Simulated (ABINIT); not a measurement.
Crystal: TiAs.

```
As Ti
1.0
     3.68019    0.00000    0.00000
    -1.84009    3.18714    0.00000
     0.00000    0.00000    6.02367
As Ti
2 2
Direct
  0.33333 0.66667 0.25000
  0.66667 0.33333 0.75000
  0.00000 0.00000 0.00000
  0.00000 0.00000 0.50000
```

The cell is a database's computed one.

Base run:

| Quantity | Value |
| --- | --- |
| Program | ABINIT 10.8.3 (patched build) |
| Functional | LDA |
| Potentials or basis | PseudoDojo NC SR LDA v0.4.1 standard |
| Cutoff | 1088 eV |
| k mesh | 6 × 6 × 4 |
| Occupations | fermi-dirac, width 0.05 eV |
| Spin | no spin polarisation |

Its results: band gap on the k mesh none (metal or under the smearing width); pressure -7.0 GPa.

Question: The run is repeated on the same cell with these changes: functional from LDA to PBEsol; potentials or basis from PseudoDojo NC SR LDA v0.4.1 standard to PseudoDojo NC SR PBEsol v0.4.1 standard; cutoff from 1088 eV to 1034 eV. What comes out?

Answer: Band gap on the k mesh none (metal or under the smearing width); pressure -4.8 GPa.

Wall-clock times with 4 atoms in the input: LDA single point, 3 min on 4 MPI ranks of AMD EPYC 7R43 (Zen 3); PBEsol single point, 5.4 min on one thread of Arm Neoverse V1. Launch command of the longer: `abinit run.abi > log 2>&1`. The times give a sense of scale, and aren't a controlled comparison. The hosts were shared, so the times are rough.
